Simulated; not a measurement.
Runs of the program on TiGeSb. Symmetry: P4/nmm, No. 129, tetragonal system. The conventional cell has a = 3.702 Å, b = 3.702 Å, c = 8.214 Å, α = 90.00°, β = 90.00°, γ = 90.00°. Around Sb (site symmetry 4mm) lie 5 Ti at 2.85 to 3.01 Å and 4 Sb at 3.23 Å. Around Ge (site symmetry -4m2) lie 4 Ge at 2.62 Å and 4 Ti at 2.76 Å. Around Ti (site symmetry 4mm) lie 4 Ge at 2.76 Å and 5 Sb at 2.85 to 3.01 Å.

```csv
task,level,cutoff (eV),smearing,broadening,points for each segment of the path,gap on the mesh (eV),pressure (GPa),largest force (eV/Å)
single point,PBE,420,gaussian 0.1 eV,-,-,none,1.9,0.10
optical spectrum,r2SCAN+rVV10,500,fermi-dirac 0.02 eV,0.2 eV,-,none,-,-
single point,RPBE,420,gaussian 0.05 eV,-,-,none,(a),0.10
band structure,RPBE+D3(BJ),420,gaussian 0.01 eV,-,14,none,-26.2,0.33
```

Alike in all rows: potentials or basis built-in PAW; no spin polarisation; cell as given; k mesh 7 × 7 × 4.

Q: Fill in the values left out.

A: (a) 4.3.

Caveats: the PAW data sets come from PBE, with cores solved anew for the run's functional, which leaves a small shift of forces and pressure (some runs); pairwise dispersion overbinds metals, which lowers pressure and volume (some runs); spectra need much finer meshes, so this one isn't converged (some runs); independent-particle spectra lack excitons (some runs); the intraband (Drude) part of a metal's response may be missing (some runs); so large a pressure means that the cell lies far from this level's equilibrium, or that cutoff or potentials fall short (some runs); spin-orbit coupling is left out, which moves the levels of the heavy elements (some runs).

A k mesh can miss the band edges, and the runs leave out spin-orbit coupling on Ge, Sb.

A gap of «none» marks a metal or a gap under the smearing width.

Run times: 4 timed runs behind this (inputs of 6 atoms) took 4.3 s to 4.7 min of wall time each, on 2 threads of Arm Neoverse V2. Among them: RPBE single point, 4.3 s; PBE single point, 4.5 s; RPBE+D3(BJ) band structure, 19 s. Launch command: `dft run input.yaml --threads 2 --pin off --max-ram 5632MiB --backend cpu --events-out ev --progress --plain --runs-dir out`. This isn't a like-for-like benchmark. The hosts were shared, and the program was a development build.
